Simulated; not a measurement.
What is wrong with this input? (Al2O3)

Someone meant to compute Al2O3 with LDA, plane waves and PAW and wrote this input.

```yaml
crystal:
  lattice:
    - [1.500843248, 0.8665122532, 5.76671378]
    - [-1.500843248, 0.8665122532, 5.76671378]
    - [0.0, -1.7330245065, 5.76671378]
  atoms:
    - { symbol: Al, position: [0.80706128, 0.80706128, 0.80706128] }
    - { symbol: Al, position: [0.30673961, 0.30673961, 0.30673961] }
    - { symbol: O, position: [0.97182741, 0.97182741, 0.97182741] }
    - { symbol: O, position: [0.41787587, 0.41787587, 0.41787587] }
    - { symbol: O, position: [0.19349481, 0.19349481, 0.19349481] }
basis:
  ecutwfc: 420
kpoints:
  mp_grid: { grid: [12, 12, 12] }
hamiltonian:
  xc: lda
scf:
  occupations: { method: gaussian, width: 0.02 }
  max_iter: 12
  convergence: { dr2_threshold: "1e-19 eV" }
output:
  forces: true
  stress: true
  eigenvalues: true
```

Command:

```bash
dft run input.yaml --threads 1 --pin off --max-ram 2560MiB --backend cpu --events-out ev --progress --plain --runs-dir out
```

Output, shortened (HF is the Harris–Foulkes energy, dr2 the density residual in eV):

```text
basis.fft_grid_basis auto: the FFT boxes are laid along the combinations [[1, 0, -1], [0, 1, -1], [0, 0, 1]] of the cell's own vectors, 3.002, 3.002 and 6.021 Å long. The dense box has 24×24×45 points. Along the cell's own vectors, as sized, it would have 45×45×45, 3.52 times as many. Of the 6 symmetry operations that the crystal satisfies within crystal.symmetry.tolerance (time reversal apart …
Pseudopotential: Al, paw, valence charge 3, recommended cutoff 420 eV (normal)
Pseudopotential: O, paw, valence charge 6, recommended cutoff 420 eV (normal)
Crystal: 5 atoms, lattice volume = 44.998 Å³
Basis set: ecut = 420 eV, 841 PW (Γ), FFT grids on a1−a3, a2−a3, a3
Bands: 17, of which v1, the nominal top of the filled ones, is band 12 counted from 1 (11 counted from 0)
Symmetry: 6 space group operations
Space group: R3m (ITA 160), of the structure as read, at distance tolerance 3.6e-5 Å
k-points: 189 of 1728 (time reversal used)
PAW frozen core: Al, regenerated for the run's functional, and the local potential with it (the file was generated under x = pbe(κ = 0.804, μ = 0.2195), c = pbe(β = 0.0667))
PAW frozen core: O, regenerated for the run's functional, and the local potential with it (the file was generated under x = pbe(κ = 0.804, μ = 0.2195), c = pbe(β = 0.0667))
Initial density: superposition of atomic densities, corrected by the library's trained network
SCF iter   1: HF=-2699.368921 eV  Δρ=1.53e-2  dr2=9.43e-2
SCF iter   2: HF=-2699.341308 eV  Δρ=2.94e-3  dr2=2.77e-3
SCF iter   3: HF=-2699.340366 eV  Δρ=1.10e-3  dr2=2.78e-4
automatic band count: iteration 3 solves 16 bands in place of 17: the levels show a gap, and the empty bands left out lie too high to hold charge; the band table lists the bands solved (type scf.n_extra_bands for more)
SCF iter   4: HF=-2699.340256 eV  Δρ=7.31e-5  dr2=2.40e-6
   ...
SCF iter  10: HF=-2699.340255 eV  Δρ=3.35e-9  dr2=2.32e-15
SCF iter  11: HF=-2699.340255 eV  Δρ=6.68e-10  dr2=8.35e-17
SCF iter  12: HF=-2699.340255 eV  Δρ=1.54e-10  dr2=6.92e-18
automatic band count: iteration 12 solves 17 bands in place of 16: the SCF can't look for a level among the bands left out, or has no iteration left to take one in, so it keeps every band
Error: did not converge after 12 iterations: dr2 = 6.92e-18 (threshold 1.00e-19), under the density mixer `msr1`, which `scf.mixing.algorithm: auto` chose by the deck's other keys (type `scf.mixing.algorithm: msr1` to keep it); raise `scf.max_iter`, which need not help a stalled SCF …
```

Task: Why did this happen?

Result: The fault is an SCF threshold too tight for the iterations allowed. The residual can't fall so far within the iterations allowed. The cure is the default threshold.

Mended input, as a difference:

```diff
 scf:
-  max_iter: 12
-  convergence: { dr2_threshold: "1e-19 eV" }
```

With the mended input the run converges and gives a pressure of -3.91 GPa, a largest force of 0.019 eV/Å, a gap on the mesh of 4.22 eV.

The mended run took 23 s on 1 thread of Arm Neoverse V1 (shared host), peak memory 0.41 GiB.

This form isn't the usual stable structure of the compound.